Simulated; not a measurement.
Space group Pm-3m (No. 221). a = 4.057 Å, b = 4.057 Å, c = 4.057 Å, α = 90.00°, β = 90.00°, γ = 90.00°
```tsv
atom	site	symmetry	x	y	z
Y	1a	m-3m	0.0000	0.0000	0.0000
Pd	3c	4/mm.m	0.0000	0.5000	0.5000
```

Equation of state of this YPd$_{3}$ structure (not necessarily the ground state), with shape and atoms relaxed at each volume where symmetry leaves them free. It has no gap at any of these volumes. All numbers below come from DFT PBEsol, scalar-relativistic, plane waves, PAW.

Settings: cutoff 420 eV, Γ-centred mesh 10×10×10 on the computed 4-atom cell, Gaussian smearing of 0.10 eV; no spin polarisation.

| V (Å³/atom) | E − E(largest V) (meV/atom) | P (GPa) |
| --- | --- | --- |
| 14.693 | 77.32 | 25.52 |
| 15.194 | 10.69 | 17.35 |
| 15.695 | -32.55 | 10.51 |
| 16.196 | -56.14 | 4.77 |
| 16.696 | -63.29 | -0.03 |
| 17.197 | -56.71 | -4.04 |
| 17.698 | -38.67 | -7.40 |
| 18.366 | 0.00 | -11.03 |

Problem. Fit a third-order Birch–Murnaghan equation to E(V).

Solution. V0 = 16.69 Å³/atom, B0 = 146 GPa, B0' = 4.9.

Wall-clock times with 4 atoms in the input, where recorded: PBEsol single point (7 runs), 1.7 to 2.3 s each on one thread of AMD EPYC 9R45 (Zen 5); PBEsol cell relaxation, 32 s on one thread of Arm Neoverse V1. This isn't a like-for-like benchmark. The hosts were shared with other jobs. The program was a development build.
